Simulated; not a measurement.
**Zone-centre phonons of HfS: input and output**

Method: DFT PBEsol, scalar-relativistic, plane waves, PAW.

Launched with:
```bash
dft run input.yaml --threads 1 --pin off --max-ram 3072MiB --backend cpu --events-out ev --progress --plain --runs-dir out
```

Input (bare energies are in eV):
```yaml
crystal:
  lattice:
    - [3.3586082946, 0.0, 0.0]
    - [-1.6793041473, 2.9086401044, 0.0]
    - [0.0, 0.0, 3.4073632312]
  atoms:
    - { symbol: Hf, position: [0.0, 0.0, 0.0] }
    - { symbol: S, position: [0.6666666667, 0.3333333333, 0.5] }
basis:
  ecutwfc: 420
kpoints:
  mp_grid: { grid: [12, 12, 12] }
hamiltonian:
  xc: pbesol
scf:
  occupations: { method: fermi_dirac, width: 0.15 }
output:
  eigenvalues: true
phonons:
  method: dfpt
  eigenvectors: true
```

Results section of the output:
```
--- Phonons (Γ-DFPT): 4 representative perturbations + reference, on 301 of 1728 k-points (Σ response iterations 12) ---
  k mesh reduced under 4 symmetry operations, with k and −k counted as one. Each operation leaves every solved displacement unchanged or reverses it
  ASR residual: 1.511e-4 → 0.000e0 eV/Å²; symmetrization residual: 1.278e-6 eV/Å²
  ASR residual per site (eV/Å²): 1.51e-4 3.76e-5
  Γ frequencies (cm⁻¹): 0.00 0.00 0.00 312.85 322.02 322.02
  non-analytic LO–TO correction: not included (Born effective charges unavailable; polar crystals: no LO–TO splitting at Γ)
```

The run took 110 s on 1 thread of Arm Neoverse V1, on a shared host, peak memory 0.88 GiB.

In a metal, frequencies and elastic constants depend on the k mesh and the smearing, soft modes and shear constants most. Spin–orbit coupling is left out, which matters for heavy elements. A semilocal functional can close a gap that the real compound has.